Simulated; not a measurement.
# TiAl under changes of volume

One of the cells (16.065 Å³/atom); the others are scaled copies at fixed shape and fractional positions:

```
Ti Al
1.0
     3.17906    0.00000    0.00000
     0.00000    3.17906    0.00000
     0.00000    0.00000    3.17906
Ti Al
1 1
Direct
  0.00000 0.00000 0.00000
  0.50000 0.50000 0.50000
```

The cell comes from a database or a generator and needn't be the stable form of this composition.

```yaml
Program: an electronic-structure code
Functional: r2SCAN
Potentials_or_basis: all-electron LAPW, scalar-relativistic
Cutoff: 205 eV (chosen from the basis error)
Basis_error_allowed: 0.001 eV/atom
k_mesh: 8 × 8 × 8
Occupations: fermi-dirac, width 0.05 eV
Spin: no spin polarisation
```

```tsv
volume (Å³/atom)	energy over the lowest point (meV/atom)	pressure (GPa)
15.101	19.19	7.5
15.422	7.25	4.5
15.743	1.04	1.8
16.065	0.00	-0.7
16.386	3.67	-2.9
16.707	11.61	-4.9
17.028	?	?
```

Problem. What does the run at 17.028 Å³/atom give?

Solution. Energy over the lowest point 23.43 meV/atom; pressure -6.7 GPa.

Worked out: A Birch-Murnaghan fit of order 3 (a polynomial in V^(-2/3)) to the other rows has its minimum at 15.97 Å³/atom with B0 = V·E''(V) = 120 GPa and B' = 3.8. It gives 23.41 meV/atom at 17.028 Å³/atom, against the run's 23.43, and -dE/dV = -6.8 GPa, against -6.7.

Energies are extrapolated to zero smearing.

Time and hardware: 7 timed runs behind this (r2SCAN single point; inputs of 2 atoms) took 17 to 28 s of wall time each (median 20 s), on one thread of Intel Xeon at 2.5 GHz (Skylake/Cascade Lake). Launch command: `dft run input.yaml --threads 1 --pin off --max-ram 3072MiB --backend cpu --events-out ev --progress --plain --runs-dir out`. The hosts were shared, so the times are rough. The program was a development build.
